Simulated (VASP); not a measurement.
A run of VASP 6.6.1 is set up as follows.

The input INCAR:

```
PREC = Accurate
ENCUT = 520
EDIFF = 1E-7
ISMEAR = 0
SIGMA = 0.1
LREAL = False
LASPH = True
NELM = 120
ALGO = Normal
ISIF = 3
LWAVE = False
LCHARG = False
GGA = PE
IBRION = 2
NSW = 60
EDIFFG = -0.005
POTIM = 0.3
```

The input KPOINTS:

```
regular mesh
0
Gamma
  9 9 9
```

File POSCAR:

```
HCl                                     
1.0
   -0.0000000000      3.5990217486      3.7251505207
    1.5380863887     -0.0000000000      3.7251505207
    1.5380863887      3.5990217486      0.0000000000
  H               Cl            
     1     1
Direct
     0.0000000000000000    0.0000000000000000    0.0000000000000000
     0.5000000000000000    0.5000000000000000    0.5000000000000000
```

Potentials or basis: VASP PAW PBE potentials, release 64 (H, Cl).

Command:

```sh
$ cat potpaw_PBE.64/H/POTCAR potpaw_PBE.64/Cl/POTCAR > POTCAR
$ mpirun -np 1 vasp_std > vasp.out
```

Question: Estimate the space group after relaxing (to 0.05 Å).

Answer: I4/mmm (No. 139).

Question: Estimate the relaxed volume.

Answer: 23.84 Å³/atom.

Final structure:
```
H Cl
1.0
     0.00000    3.94412    3.93389
     1.53647    0.00000    3.93389
     1.53647    3.94412    0.00000
H Cl
1 1
Direct
  0.00000 0.00000 0.00000
  0.50000 0.50000 0.50000
```

Caveat: the volume moved by over 15 % at a fixed basis, so the end points are rough; the volume moved by +16 % from the deposited cell, more than functionals usually miss. PBE usually gives volumes a little too large and moduli too small.

Cost: the PBE cell relaxation behind this (2 atoms in its input) took 5.6 min (wall time) on one MPI rank of Intel Xeon Platinum 8259CL (Skylake/Cascade Lake). The host was shared with other jobs.
